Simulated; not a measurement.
Theory: DFT PBE, scalar-relativistic, plane waves, PAW. All cells share a 420 eV cutoff and Γ-centred k meshes spaced at most 0.3 Å⁻¹ (0.19 for metals, 2π included).

Temperature and zero-point effects are left out. Larger cells and other orderings weren't all tried, so the list isn't exhaustive. No run is spin-polarised.

4 distinct structures were compared, and only named types are asked about.

Task: Which is lower for CaS, the rock salt or the zinc blende structure, and by how much?

Result: The rock salt structure, by 264 meV/atom. It takes 23.3 Å³/atom against 31.3.

Run times: 10 of the runs behind this (PBE cell relaxation) took 2.5 s to 1.8 min of wall time each (median 7.4 s), on 1 to 2 threads of various Arm Neoverse and Intel Xeon processors (where recorded). Some shared hosts; development build.
